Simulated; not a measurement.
# TeO$_{2}$: experiment and calculation

**Experimental background.**

“Low-temperature aqueous solution growth of the acousto-optic TeO2 single crystals”, 2024, arxiv:2403.00495 reports, for a powder of TeO2: lattice constant a 4.8107 ± 0.0001 Å; lattice constant c 7.6126 ± 0.0001 Å.

The calculation below tries to reproduce these values; the comparison stands at the end.

Theory: DFT PBE, scalar-relativistic, plane waves, PAW.

Cutoff 420 eV; k points 6×6×4 on the computed 12-atom cell (Γ-centred); Gaussian smearing, width 0.02 eV; no spin polarisation.

Relaxed structure:

Space group P4_12_12 (No. 92). a = 4.994 Å, b = 4.994 Å, c = 7.655 Å, α = 90.00°, β = 90.00°, γ = 90.00°
```tsv
atom	site	symmetry	x	y	z
Te	4a	..2	0.0343	0.0343	0.0000
O	8b	1	0.1458	0.2555	0.1899
```

| Property | Result |
| --- | --- |
| Space group | P4_12_12 (No. 92) |
| Volume per atom | 15.91 Å³ |
| Formation energy from the elements' standard states (uncorrected) | -0.976 eV/atom |
| Kohn–Sham band gap | 2.82 eV |
| Orbital (Löwdin) character of the top 1 eV of the valence band | O 2p 79 %, Te 5s 9 %, Te 5p 9 % |
| Orbital (Löwdin) character of the lowest 1 eV of the conduction band | Te 5p 67 %, O 2p 15 %, O 2s 12 %, unprojected 4 % |

Spin-orbit coupling is left out, which matters for the bands of heavy elements.

Measured lattice constant a of TeO2: 4.8107 Å (powder; “Low-temperature aqueous solution growth of the acousto-optic TeO2 single crystals”, 2024, arxiv:2403.00495). This calculation gives 4.994 Å (+3.8 %). Measured lattice constant c of TeO2: 7.6126 Å (powder; “Low-temperature aqueous solution growth of the acousto-optic TeO2 single crystals”, 2024, arxiv:2403.00495). This calculation gives 7.655 Å (+0.6 %). The calculation is for 0 K without zero-point motion.

It was relaxed from a cell as deposited in COD. Kohn–Sham gaps at this level usually fall short of measured ones. Löwdin shares on free-atom orbitals overweight diffuse shells in the empty bands.

Wall times with 12 atoms in the input, where recorded: PBE cell relaxation, 83 s; PBE single point, 2 min. They ran on one thread of Intel Xeon 6975P-C (Granite Rapids). Launch command: `dft run input.yaml --threads 1 --pin off --max-ram 2560MiB --backend cpu --events-out ev --progress --plain --runs-dir out`. The times give a sense of scale, and aren't a controlled comparison. The hosts were shared with other jobs. The program was a development build.
